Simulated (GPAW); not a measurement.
# CuO (P4/mmm) in GPAW: notebook

Runs on CuO. Level: PBE. Tasks: relaxation of cell and atoms.

All numbers are computed with GPAW 26.7.0; they aren't measurements. Logs are shortened: lines on timing, memory, paths and dates and some standing lists are left out, and cuts for length are marked. The log counts tension as positive stress, the text compression.

## 1. Starting point

Symmetry: P4/mmm, No. 123, tetragonal system. Conventional cell: a = 4.161 Å, b = 4.161 Å, c = 3.888 Å, α = 90.00°, β = 90.00°, γ = 90.00°. Cu (site symmetry mmm) has 4 O at 1.94 to 2.08 Å as nearest neighbours. Cu (site symmetry 4/mmm) is surrounded by 6 O at 1.94 to 2.08 Å. O (site symmetry 4/mmm) has 6 Cu at 1.94 to 2.08 Å as nearest neighbours. O (site symmetry mmm) is surrounded by 4 Cu at 1.94 to 2.08 Å.

Measurements of this composition are mostly on another form, of space group No. 15.

## 2. Relaxation of cell and atoms, PBE

run.py reads:

```python
from ase.filters import FrechetCellFilter
from ase.io import read, write
from ase.optimize import BFGS
from gpaw import GPAW, PW

atoms = read('CuO.xyz')

calc = GPAW(mode=PW(800),
            xc='PBE',
            kpts={'size': (4, 4, 4), 'gamma': True},
            occupations={'name': 'fermi-dirac', 'width': 0.05},
            nbands=47,
            convergence={'density': 1e-05, 'forces': 0.0001},
            maxiter=150,
            txt='gpaw.txt')
atoms.calc = calc
opt = BFGS(FrechetCellFilter(atoms), trajectory='relax.traj', logfile='-')
done = opt.run(fmax=0.02, steps=60)
calc.write('gs.gpw')
write('result.traj', atoms)
print('Converged:', done)
print('Cell:', atoms.cell.cellpar().round(4))
print('Volume:', round(atoms.get_volume(), 4))
print(atoms.get_scaled_positions().round(5))
```

CuO.xyz reads:

```xyz
6
Lattice="4.1609370000 0.0000000000 0.0000000000 0.0000000000 4.1609370000 0.0000000000 0.0000000000 0.0000000000 3.8876430000" Properties=species:S:1:pos:R:3 pbc="T T T"
Cu     2.0804685000      0.0000000000      1.9438215000
Cu     0.0000000000      2.0804685000      1.9438215000
Cu     0.0000000000      0.0000000000      0.0000000000
O      0.0000000000      0.0000000000      1.9438215000
O      2.0804685000      0.0000000000      0.0000000000
O      0.0000000000      2.0804685000      0.0000000000
```

Potentials or basis: GPAW PAW data sets (gpaw-data 1.2.1), pw.

Started as:

```sh
OMP_NUM_THREADS=1 python run.py
```

gpaw.txt:

```text
__  _  _
 | _ |_)|_||  |
 |__||  | ||/\| - 26.7.0

Input parameters:
  mode=PW(ecut=800.0),
  convergence={'density': 1e-05, 'forces': 0.0001},
  kpts=MonkhorstPack(size=(4, 4, 4), gamma=True),
  maxiter=150,
  nbands=47,
  occupations=Occupations(name='fermi-dirac', width=0.05),
  xc=XC(name='PBE')

Diagonalizing LCAO Hamiltonian
Converting LCAO to pw mode
    .---------.
   /|         |
  / |         |
 *  |         |
 | Cu         |
 O  .-Cu------.
 | O         /
 |/         /
 Cu---O----*

Atoms  # Å, Bohr magnetons
|   | symbol |        x |        y |        z |    initial magnetic moments |
|---|--------|----------|----------|----------|-----------------------------|
| 0 |     Cu | 2.080468 | 0.000000 | 1.943822 | ( 0.0000,  0.0000,  0.0000) |
| 1 |     Cu | 0.000000 | 2.080468 | 1.943822 | ( 0.0000,  0.0000,  0.0000) |
| 2 |     Cu | 0.000000 | 0.000000 | 0.000000 | ( 0.0000,  0.0000,  0.0000) |
| 3 |      O | 0.000000 | 0.000000 | 1.943822 | ( 0.0000,  0.0000,  0.0000) |
| 4 |      O | 2.080468 | 0.000000 | 0.000000 | ( 0.0000,  0.0000,  0.0000) |
| 5 |      O | 0.000000 | 2.080468 | 0.000000 | ( 0.0000,  0.0000,  0.0000) |

Unit cell  # Å
| periodic |        x |        y |        z |  lengths |    angles |
|----------|----------|----------|----------|----------|-----------|
|      yes | 4.160937 | 0.000000 | 0.000000 | 4.160937 | 90.000000 |
|      yes | 0.000000 | 4.160937 | 0.000000 | 4.160937 | 90.000000 |
|      yes | 0.000000 | 0.000000 | 3.887643 | 3.887643 | 90.000000 |

Number of symmetries: 16
Symmetry operations  # r_c * U_cc + t_c -> r_c
|    | kind |            matrix            |
|----|------|------------------------------|
|  0 |  E   |  1, 0, 0,  0, 1, 0,  0, 0, 1 |
|  1 |  σ   |  1, 0, 0,  0, 1, 0,  0, 0,-1 |
|  2 |  σ   |  1, 0, 0,  0,-1, 0,  0, 0, 1 |
|  3 |  C2  |  1, 0, 0,  0,-1, 0,  0, 0,-1 |
|  4 |  σ   |  0, 1, 0,  1, 0, 0,  0, 0, 1 |
|  5 |  C2  |  0, 1, 0,  1, 0, 0,  0, 0,-1 |
|  6 |  C4  |  0, 1, 0, -1, 0, 0,  0, 0, 1 |
|  7 |  S4  |  0, 1, 0, -1, 0, 0,  0, 0,-1 |
|  8 |  C4  |  0,-1, 0,  1, 0, 0,  0, 0, 1 |
[... 202 lines left out ...]
No gap
No difference between direct/indirect transitions

Stress tensor  # eV/Ang^3
|         x |         y |         z |
|-----------|-----------|-----------|
| -0.020128 |  0.000000 |  0.000000 |
|  0.000000 | -0.020128 |  0.000000 |
|  0.000000 |  0.000000 | -0.030259 |

Forces  # eV/Ang
|       x |       y |       z |
|---------|---------|---------|
| 0.00000 | 0.00000 | 0.00000 |  # Cu   0
| 0.00000 | 0.00000 | 0.00000 |  # Cu   1
| 0.00000 | 0.00000 | 0.00000 |  # Cu   2
| 0.00000 | 0.00000 | 0.00000 |  # O    3
| 0.00000 | 0.00000 | 0.00000 |  # O    4
| 0.00000 | 0.00000 | 0.00000 |  # O    5

Interpolating wave functions to new cell
    .---------.
   /|         |
  / |         |
 *  |         |
 |Cu|         |
 O  .-Cu------.
 | /         /
 |/         /
 Cu---O----*

Atoms  # Å, Bohr magnetons
|   | symbol |        x |        y |        z |    initial magnetic moments |
|---|--------|----------|----------|----------|-----------------------------|
| 0 |     Cu | 2.081587 | 0.000000 | 1.945393 | ( 0.0000,  0.0000,  0.0000) |
| 1 |     Cu | 0.000000 | 2.081587 | 1.945393 | ( 0.0000,  0.0000,  0.0000) |
| 2 |     Cu | 0.000000 | 0.000000 | 0.000000 | ( 0.0000,  0.0000,  0.0000) |
| 3 |      O | 0.000000 | 0.000000 | 1.945393 | ( 0.0000,  0.0000,  0.0000) |
| 4 |      O | 2.081587 | 0.000000 | 0.000000 | ( 0.0000,  0.0000,  0.0000) |
| 5 |      O | 0.000000 | 2.081587 | 0.000000 | ( 0.0000,  0.0000,  0.0000) |

Unit cell  # Å
| periodic |        x |        y |        z |  lengths |    angles |
|----------|----------|----------|----------|----------|-----------|
|      yes | 4.163175 | 0.000000 | 0.000000 | 4.163175 | 90.000000 |
|      yes | 0.000000 | 4.163175 | 0.000000 | 4.163175 | 90.000000 |
|      yes | 0.000000 | 0.000000 | 3.890786 | 3.890786 | 90.000000 |

Number of symmetries: 16
Symmetry operations  # r_c * U_cc + t_c -> r_c
|    | kind |            matrix            |
|----|------|------------------------------|
|  0 |  E   |  1, 0, 0,  0, 1, 0,  0, 0, 1 |
|  1 |  σ   |  1, 0, 0,  0, 1, 0,  0, 0,-1 |
|  2 |  σ   |  1, 0, 0,  0,-1, 0,  0, 0, 1 |
|  3 |  C2  |  1, 0, 0,  0,-1, 0,  0, 0,-1 |
|  4 |  σ   |  0, 1, 0,  1, 0, 0,  0, 0, 1 |
|  5 |  C2  |  0, 1, 0,  1, 0, 0,  0, 0,-1 |
|  6 |  C4  |  0, 1, 0, -1, 0, 0,  0, 0, 1 |
|  7 |  S4  |  0, 1, 0, -1, 0, 0,  0, 0,-1 |
|  8 |  C4  |  0,-1, 0,  1, 0, 0,  0, 0, 1 |
[... 198 lines left out ...]
No gap
No difference between direct/indirect transitions

Stress tensor  # eV/Ang^3
|         x |         y |         z |
|-----------|-----------|-----------|
| -0.018683 |  0.000000 |  0.000000 |
|  0.000000 | -0.018683 |  0.000000 |
|  0.000000 |  0.000000 | -0.027145 |

Forces  # eV/Ang
|        x |        y |       z |
|----------|----------|---------|
| -0.00000 |  0.00000 | 0.00000 |  # Cu   0
|  0.00000 |  0.00000 | 0.00000 |  # Cu   1
| -0.00000 | -0.00000 | 0.00000 |  # Cu   2
|  0.00000 |  0.00000 | 0.00000 |  # O    3
| -0.00000 | -0.00000 | 0.00000 |  # O    4
| -0.00000 | -0.00000 | 0.00000 |  # O    5

Interpolating wave functions to new cell

         Cu
       O    Cu
         O
       Cu   O

Atoms  # Å, Bohr magnetons
|   | symbol |         x |         y |        z |    initial magnetic moments |
|---|--------|-----------|-----------|----------|-----------------------------|
| 0 |     Cu |  2.093676 | -0.000000 | 1.961831 | ( 0.0000,  0.0000,  0.0000) |
| 1 |     Cu |  0.000000 |  2.093676 | 1.961831 | ( 0.0000,  0.0000,  0.0000) |
| 2 |     Cu | -0.000000 | -0.000000 | 0.000000 | ( 0.0000,  0.0000,  0.0000) |
| 3 |      O |  0.000000 | -0.000000 | 1.961831 | ( 0.0000,  0.0000,  0.0000) |
| 4 |      O |  2.093676 |  0.000000 | 0.000000 | ( 0.0000,  0.0000,  0.0000) |
| 5 |      O |  0.000000 |  2.093676 | 0.000000 | ( 0.0000,  0.0000,  0.0000) |
[... 221 lines left out ...]
No gap
No difference between direct/indirect transitions

Stress tensor  # eV/Ang^3
|         x |         y |        z |
|-----------|-----------|----------|
| -0.003975 |  0.000000 | 0.000000 |
|  0.000000 | -0.003975 | 0.000000 |
|  0.000000 |  0.000000 | 0.003580 |

Forces  # eV/Ang
|        x |       y |       z |
|----------|---------|---------|
|  0.00000 | 0.00000 | 0.00000 |  # Cu   0
|  0.00000 | 0.00000 | 0.00000 |  # Cu   1
|  0.00000 | 0.00000 | 0.00000 |  # Cu   2
| -0.00000 | 0.00000 | 0.00000 |  # O    3
|  0.00000 | 0.00000 | 0.00000 |  # O    4
|  0.00000 | 0.00000 | 0.00000 |  # O    5
[... 8 lines left out ...]
Atoms  # Å, Bohr magnetons
|   | symbol |         x |         y |         z |    initial magnetic moments |
|---|--------|-----------|-----------|-----------|-----------------------------|
| 0 |     Cu |  2.094366 | -0.000000 |  1.962251 | ( 0.0000,  0.0000,  0.0000) |
| 1 |     Cu |  0.000000 |  2.094366 |  1.962251 | ( 0.0000,  0.0000,  0.0000) |
| 2 |     Cu | -0.000000 | -0.000000 |  0.000000 | ( 0.0000,  0.0000,  0.0000) |
| 3 |      O |  0.000000 | -0.000000 |  1.962251 | ( 0.0000,  0.0000,  0.0000) |
| 4 |      O |  2.094366 |  0.000000 |  0.000000 | ( 0.0000,  0.0000,  0.0000) |
| 5 |      O |  0.000000 |  2.094366 | -0.000000 | ( 0.0000,  0.0000,  0.0000) |

Unit cell  # Å
| periodic |         x |         y |         z |  lengths |    angles |
|----------|-----------|-----------|-----------|----------|-----------|
|      yes |  4.188731 |  0.000000 | -0.000000 | 4.188731 | 90.000000 |
|      yes |  0.000000 |  4.188731 | -0.000000 | 4.188731 | 90.000000 |
|      yes | -0.000000 | -0.000000 |  3.924502 | 3.924502 | 90.000000 |

Number of symmetries: 16
Symmetry operations  # r_c * U_cc + t_c -> r_c
|    | kind |            matrix            |
|----|------|------------------------------|
|  0 |  E   |  1, 0, 0,  0, 1, 0,  0, 0, 1 |
|  1 |  σ   |  1, 0, 0,  0, 1, 0,  0, 0,-1 |
|  2 |  σ   |  1, 0, 0,  0,-1, 0,  0, 0, 1 |
|  3 |  C2  |  1, 0, 0,  0,-1, 0,  0, 0,-1 |
|  4 |  σ   |  0, 1, 0,  1, 0, 0,  0, 0, 1 |
|  5 |  C2  |  0, 1, 0,  1, 0, 0,  0, 0,-1 |
|  6 |  C4  |  0, 1, 0, -1, 0, 0,  0, 0, 1 |
|  7 |  S4  |  0, 1, 0, -1, 0, 0,  0, 0,-1 |
|  8 |  C4  |  0,-1, 0,  1, 0, 0,  0, 0, 1 |
[... 198 lines left out ...]
No gap
No difference between direct/indirect transitions

Stress tensor  # eV/Ang^3
|         x |         y |         z |
|-----------|-----------|-----------|
| -0.003392 | -0.000000 |  0.000000 |
| -0.000000 | -0.003392 | -0.000000 |
|  0.000000 | -0.000000 |  0.004611 |

Forces  # eV/Ang
|        x |        y |       z |
|----------|----------|---------|
|  0.00000 |  0.00000 | 0.00000 |  # Cu   0
|  0.00000 | -0.00000 | 0.00000 |  # Cu   1
| -0.00000 |  0.00000 | 0.00000 |  # Cu   2
|  0.00000 | -0.00000 | 0.00000 |  # O    3
| -0.00000 | -0.00000 | 0.00000 |  # O    4
| -0.00000 |  0.00000 | 0.00000 |  # O    5
[... 237 lines left out ...]
No gap
No difference between direct/indirect transitions

Stress tensor  # eV/Ang^3
|         x |         y |        z |
|-----------|-----------|----------|
| -0.002108 | -0.000000 | 0.000000 |
| -0.000000 | -0.002108 | 0.000000 |
|  0.000000 |  0.000000 | 0.006454 |

Forces  # eV/Ang
|        x |        y |       z |
|----------|----------|---------|
|  0.00000 |  0.00000 | 0.00000 |  # Cu   0
| -0.00000 |  0.00000 | 0.00000 |  # Cu   1
| -0.00000 | -0.00000 | 0.00000 |  # Cu   2
|  0.00000 |  0.00000 | 0.00000 |  # O    3
|  0.00000 | -0.00000 | 0.00000 |  # O    4
|  0.00000 |  0.00000 | 0.00000 |  # O    5
[... 237 lines left out ...]
No gap
No difference between direct/indirect transitions

Stress tensor  # eV/Ang^3
|         x |         y |        z |
|-----------|-----------|----------|
| -0.000497 | -0.000000 | 0.000000 |
| -0.000000 | -0.000497 | 0.000000 |
|  0.000000 |  0.000000 | 0.007911 |

Forces  # eV/Ang
|        x |        y |       z |
|----------|----------|---------|
|  0.00000 |  0.00000 | 0.00000 |  # Cu   0
|  0.00000 |  0.00000 | 0.00000 |  # Cu   1
|  0.00000 | -0.00000 | 0.00000 |  # Cu   2
|  0.00000 |  0.00000 | 0.00000 |  # O    3
|  0.00000 |  0.00000 | 0.00000 |  # O    4
| -0.00000 | -0.00000 | 0.00000 |  # O    5
[... 237 lines left out ...]
No gap
No difference between direct/indirect transitions

Stress tensor  # eV/Ang^3
|        x |        y |        z |
|----------|----------|----------|
| 0.001216 | 0.000000 | 0.000000 |
| 0.000000 | 0.001216 | 0.000000 |
| 0.000000 | 0.000000 | 0.007630 |

Forces  # eV/Ang
|        x |        y |       z |
|----------|----------|---------|
|  0.00000 | -0.00000 | 0.00000 |  # Cu   0
| -0.00000 | -0.00000 | 0.00000 |  # Cu   1
|  0.00000 |  0.00000 | 0.00000 |  # Cu   2
|  0.00000 |  0.00000 | 0.00000 |  # O    3
|  0.00000 | -0.00000 | 0.00000 |  # O    4
|  0.00000 |  0.00000 | 0.00000 |  # O    5
[... 237 lines left out ...]
No gap
No difference between direct/indirect transitions

Stress tensor  # eV/Ang^3
|        x |        y |        z |
|----------|----------|----------|
| 0.001583 | 0.000000 | 0.000000 |
| 0.000000 | 0.001583 | 0.000000 |
| 0.000000 | 0.000000 | 0.004359 |

Forces  # eV/Ang
|        x |        y |       z |
|----------|----------|---------|
|  0.00000 | -0.00000 | 0.00000 |  # Cu   0
| -0.00000 |  0.00000 | 0.00000 |  # Cu   1
|  0.00000 |  0.00000 | 0.00000 |  # Cu   2
|  0.00000 |  0.00000 | 0.00000 |  # O    3
|  0.00000 | -0.00000 | 0.00000 |  # O    4
|  0.00000 | -0.00000 | 0.00000 |  # O    5
[... 235 lines left out ...]
No gap
No difference between direct/indirect transitions

Stress tensor  # eV/Ang^3
|        x |        y |        z |
|----------|----------|----------|
| 0.000724 | 0.000000 | 0.000000 |
| 0.000000 | 0.000724 | 0.000000 |
| 0.000000 | 0.000000 | 0.001086 |

Forces  # eV/Ang
|        x |        y |       z |
|----------|----------|---------|
|  0.00000 | -0.00000 | 0.00000 |  # Cu   0
| -0.00000 |  0.00000 | 0.00000 |  # Cu   1
|  0.00000 | -0.00000 | 0.00000 |  # Cu   2
| -0.00000 |  0.00000 | 0.00000 |  # O    3
|  0.00000 | -0.00000 | 0.00000 |  # O    4
|  0.00000 | -0.00000 | 0.00000 |  # O    5

# Writing to gs.gpw (mode='')
```

Run time: 10 min. Hardware: 1 thread of Arm Neoverse V1, shared host; peak memory 0.37 GiB.

Results:

| Property | Result |
| --- | --- |
| Free energy | -28.2872 eV |
| Relaxed volume | 11.59 Å³/atom |
| Relaxed cell | a = 4.224 Å, b = 4.224 Å, c = 3.897 Å, α = 90.00°, β = 90.00°, γ = 90.00° |
| Space group after relaxing (to 0.05 Å) | P4/mmm (No. 123) |
| Energy gained by relaxing | 4.7 meV/atom |
| Ionic steps | 9 |
| Pressure after relaxing | -0.1 GPa |
| Band gap on the k mesh | none (metal or under the smearing width) |

Step by step:
| step | energy change (eV) | largest force (eV/Å) | pressure (GPa) | volume (Å³) |
| --- | --- | --- | --- | --- |
| 1 | 0.0000 | 0.0000 | 3.77 | 67.31 |
| 2 | -0.0035 | 0.0000 | 3.45 | 67.44 |
| 3 | -0.0241 | 0.0000 | 0.23 | 68.80 |
| 4 | -0.0244 | 0.0000 | 0.12 | 68.86 |
| 5 | -0.0251 | 0.0000 | -0.12 | 69.00 |
| 6 | -0.0262 | 0.0000 | -0.37 | 69.20 |
| 7 | -0.0277 | 0.0000 | -0.54 | 69.45 |
| 8 | -0.0284 | 0.0000 | -0.40 | 69.58 |
| 9 | -0.0284 | 0.0000 | -0.14 | 69.51 |

Final structure:
```
CELL_PARAMETERS angstrom
4.22350 0.00000 0.00000
0.00000 4.22350 0.00000
0.00000 0.00000 3.89699
ATOMIC_POSITIONS crystal
Cu 0.50000 0.00000 0.50000
Cu 0.00000 0.50000 0.50000
Cu 0.00000 0.00000 0.00000
O 0.00000 0.00000 0.50000
O 0.50000 0.00000 0.00000
O 0.00000 0.50000 0.00000
```

Levels at points of the mesh, in eV from the Fermi level:
| k point | band 23 | band 24 | band 25 | band 26 | band 27 | band 28 | band 29 | band 30 |
| --- | --- | --- | --- | --- | --- | --- | --- | --- |
| (0.00, 0.00, 0.00) | -1.55 | -1.49 | -1.45 | -1.45 | -1.40 | 1.25 | 5.92 | 7.27 |
| (0.00, 0.00, 0.50) | -1.12 | -0.73 | -0.20 | -0.20 | -0.04 | 5.06 | 6.67 | 7.56 |
| (0.50, 0.00, 0.00) | -1.57 | -1.50 | -1.02 | -0.76 | -0.65 | 3.71 | 3.90 | 8.21 |
| (0.50, 0.00, 0.50) | -0.86 | -0.45 | -0.11 | 1.14 | 1.15 | 4.64 | 6.38 | 7.45 |
| (0.50, 0.50, 0.00) | -1.37 | -0.81 | -0.55 | -0.55 | 0.83 | 3.67 | 6.05 | 6.05 |
| (0.50, 0.50, 0.50) | 0.13 | 1.10 | 1.19 | 1.19 | 1.22 | 2.05 | 6.82 | 8.18 |

Caveat: the k mesh is coarse (spacing up to 0.40 Å⁻¹), so the values aren't converged; with this Cu data set, volumes or pressures lay over 1.5 % or 2 GPa off other programs in two to four cells of ten; the real-space grid changes only in steps as the cell moves; an odd number of electrons without spin polarisation forces a metal; a magnetic or distorted state may lie lower; the run has no spin polarisation; semilocal functionals often make such compounds metallic where correlation or magnetic order opens a gap, which also shifts bond lengths. With open d or f shells a metallic result of PBE can be an artefact of self-interaction; +U or a hybrid may open a gap.

## 3. Relaxation of cell and atoms, PBE, target pressure 2 GPa, at which the enthalpy is minimised

Changes to run.py since step 2:

```diff
@@ -3,2 +3,3 @@
 from ase.optimize import BFGS
+from ase.units import GPa
 from gpaw import GPAW, PW
@@ -16,3 +17,3 @@
 atoms.calc = calc
-opt = BFGS(FrechetCellFilter(atoms), trajectory='relax.traj', logfile='-')
+opt = BFGS(FrechetCellFilter(atoms, scalar_pressure=2 * GPa), trajectory='relax.traj', logfile='-')
 done = opt.run(fmax=0.02, steps=60)
```

CuO.xyz is that of step 2.

Potentials or basis: GPAW PAW data sets (gpaw-data 1.2.1), pw.

Started as:

```sh
OMP_NUM_THREADS=1 python run.py
```

Wall time 3.6 min (1 thread of Arm Neoverse V1, shared host); peak memory 0.29 GiB.

The run converged. Its results:

```
Free energy                                            : -28.2725 eV
Relaxed volume                                         : 11.33 Å³/atom
Relaxed cell                                           : a = 4.170 Å, b = 4.170 Å, c = 3.908 Å, α = 90.00°, β = 90.00°, γ = 90.00°
Space group after relaxing (to 0.05 Å)                 : P4/mmm (No. 123)
Energy change on relaxing (the enthalpy is what falls) : -2.5 meV/atom
Ionic steps                                            : 3
Pressure after relaxing                                : 2.0 GPa
Band gap on the k mesh                                 : none (metal or under the smearing width)
```

Step by step:
| step | energy change (eV) | largest force (eV/Å) | pressure (GPa) | volume (Å³) |
| --- | --- | --- | --- | --- |
| 1 | 0.0000 | 0.0000 | 3.77 | 67.31 |
| 2 | -0.0017 | 0.0000 | 3.60 | 67.37 |
| 3 | -0.0152 | 0.0000 | 2.03 | 67.96 |

Final structure:
```
Cu O
1.0
     4.17029    0.00000    0.00000
     0.00000    4.17029    0.00000
     0.00000    0.00000    3.90797
Cu O
3 3
Cartesian
  2.0851 0.0000 1.9540
  0.0000 2.0851 1.9540
  0.0000 0.0000 0.0000
  0.0000 0.0000 1.9540
  2.0851 0.0000 0.0000
  0.0000 2.0851 0.0000
```

Levels at points of the mesh, in eV from the Fermi level:
```tsv
k point	band 23	band 24	band 25	band 26	band 27	band 28	band 29	band 30
(0.00, 0.00, 0.00)	-1.58	-1.51	-1.46	-1.46	-1.41	1.24	6.03	7.42
(0.00, 0.00, 0.50)	-1.21	-0.73	-0.24	-0.24	-0.04	5.01	6.70	7.64
(0.50, 0.00, 0.00)	-1.60	-1.53	-1.01	-0.78	-0.65	3.76	3.93	8.42
(0.50, 0.00, 0.50)	-0.86	-0.51	-0.14	1.16	1.18	4.61	6.40	7.52
(0.50, 0.50, 0.00)	-1.41	-0.77	-0.54	-0.54	0.94	3.56	6.19	6.19
(0.50, 0.50, 0.50)	0.12	1.18	1.20	1.22	1.22	1.92	6.92	8.28
```

Caveat: the k mesh is coarse (spacing up to 0.40 Å⁻¹), so the values aren't converged; with this Cu data set, volumes or pressures lay over 1.5 % or 2 GPa off other programs in two to four cells of ten; the real-space grid changes only in steps as the cell moves; an odd number of electrons without spin polarisation forces a metal; a magnetic or distorted state may lie lower; the run has no spin polarisation; semilocal functionals often make such compounds metallic where correlation or magnetic order opens a gap, which also shifts bond lengths.
